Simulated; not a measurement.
WO3: ¹⁷O NMR of the central transition

Cell: a Materials Project structure (computed, not necessarily an observed phase), atoms as given.

Space group Pnma (No. 62); a = 5.3402, b = 7.4675, c = 5.2380 Å.

| site | Wyckoff | site symmetry | x | y | z |
| --- | --- | --- | --- | --- | --- |
| W | 4a | -1 | 0.5000 | 0.0000 | 0.5000 |
| O5 | 8d | 1 | 0.7825 | 0.4640 | 0.7161 |
| O13 | 4c | .m. | 0.9917 | 0.2500 | 0.0717 |

One atom of each set is listed.

Method: Kohn–Sham DFT, r2SCAN, plane waves and PAW, scalar-relativistic, 500 eV cutoff, Γ-centred 4×3×4 k-points, Fermi–Dirac smearing 0.02 eV.

¹⁷O has I = 5/2 and Q = -25.58 mb (Pyykkö 2018); at 14.1 T its Larmor frequency is ν₀ = 81.4 MHz. Only the quadrupole interaction is simulated: positions count from each site's isotropic chemical shift, and J coupling is left out, as are shift anisotropy and dipolar coupling, which fast spinning averages.

(1) Give C_Q, η, the quadrupolar product P_Q = |C_Q|(1 + η²/3)^½, the second-order isotropic shift and the breadth of the pattern (fast magic-angle spinning) for each O site.

Results:

(1) 

```
site                first shell  C_Q (MHz)     η  P_Q (MHz)  δ_QIS (ppm)  breadth (kHz)
  O5  2 W at 1.91 Å, angle 158°      -1.92  0.04       1.92        -3.35          0.592
 O13  2 W at 1.90 Å, angle 157°      -1.90  0.01       1.90        -3.27          0.573
```

δ_QIS = −(ν_Q²/30ν₀²)[I(I+1) − 3/4](1 + η²/3) × 10⁶ ppm with ν_Q = 3|C_Q|/[2I(2I−1)]; it falls as 1/B₀² in ppm, and the breadth as 1/B₀ in kHz.

At O5 and O13 V_zz points along the line of its two bonds (within 1°) in each case.

Without spin–orbit coupling the gradients at and beside W can be off by some per cent, at some sites by more.

Run time: a run of the calculation behind this (16 atoms in its input) took 56 s on one thread of Arm Neoverse V1. Command: `dft run input.yaml --threads 1 --pin off --max-ram 2560MiB --backend cpu --events-out ev --progress --plain --runs-dir out`. The host was shared, so the time is rough. The program was a development build.
